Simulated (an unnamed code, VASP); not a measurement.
# GeSe: VASP beside the unnamed code

INCAR

```
SYSTEM = GeSe
PREC = Accurate
ENCUT = 520
EDIFF = 1E-7
ISMEAR = -1
SIGMA = 0.05
LREAL = .False.
LASPH = .True.
NELM = 100
ALGO = Normal
ISIF = 2
LWAVE = .False.
LCHARG = .False.
GGA = PE
NBANDS = 17
```

Contents of KPOINTS:

```
Automatic mesh
0
Gamma
  8 8 8
  0 0 0
```

POSCAR

```
GeSe
1.0
    0.0000000000      2.8454112310      2.8454112310
    2.8454112310      0.0000000000      2.8454112310
    2.8454112310      2.8454112310      0.0000000000
Se Ge
1 1
Direct
    0.5000000000      0.5000000000      0.5000000000
    0.0000000000      0.0000000000      0.0000000000
```

input.yaml

```yaml
crystal:
  lattice:
    - [0.0, 2.845411231, 2.845411231]
    - [2.845411231, 0.0, 2.845411231]
    - [2.845411231, 2.845411231, 0.0]
  atoms:
    - { symbol: Se, position: [0.5, 0.5, 0.5] }
    - { symbol: Ge, position: [0.0, 0.0, 0.0] }
hamiltonian:
  xc: pbe
  pseudopotentials: { kind: paw }
kpoints:
  mp_grid: { grid: [8, 8, 8] }
scf:
  occupations: { method: fermi_dirac, width: 0.05 }
output:
  forces: true
  stress: true
  eigenvalues: true
  write_density: true
  write_potential: true
  elf: true
  volumetric_format: npy
```

Change from the starting cell: volume scaled by 1.04.

Alike in both runs: task single point; functional PBE; k mesh 8 × 8 × 8; occupations fermi-dirac, width 0.05 eV; no spin polarisation.

|  | VASP | unnamed code |
| --- | --- | --- |
| version | VASP 6.6.1 | unnamed code |
| potentials or method | VASP PAW PBE potentials, release 64 (Se, Ge_d) | unnamed-code PAW |
| plane-wave cutoff (eV) | 520 | 420 |
| valence electrons in the cell | 20 | 30 |

|  | VASP | unnamed code | unnamed code less VASP |
| --- | --- | --- | --- |
| gap on the k mesh at the Fermi level (eV) | 0.01 | 0.01 | -0.002 |
| least direct gap on the mesh (eV) | 0.01 | 0.01 | -0.002 |
| pressure (GPa) | -0.8 | -0.8 | -0.04 |

The functional is the same, so the differences come from potentials, cutoffs and numerics. The two sets of potentials don't hold the same shells in valence.

A k mesh can miss the band edges.

Time and hardware:

- unnamed code: 1.4 s of wall time on 1 thread of an Intel Xeon at 2.3 GHz, started by `dft run input.yaml --threads 1 --pin off --max-ram 3584MiB --backend cpu --events-out ev --progress --plain --runs-dir out`.

Each time is that of a single run on a shared host, so it is rough. A time includes anything else that the run computed. The unnamed code was a development build. These times show the scale of the cost.
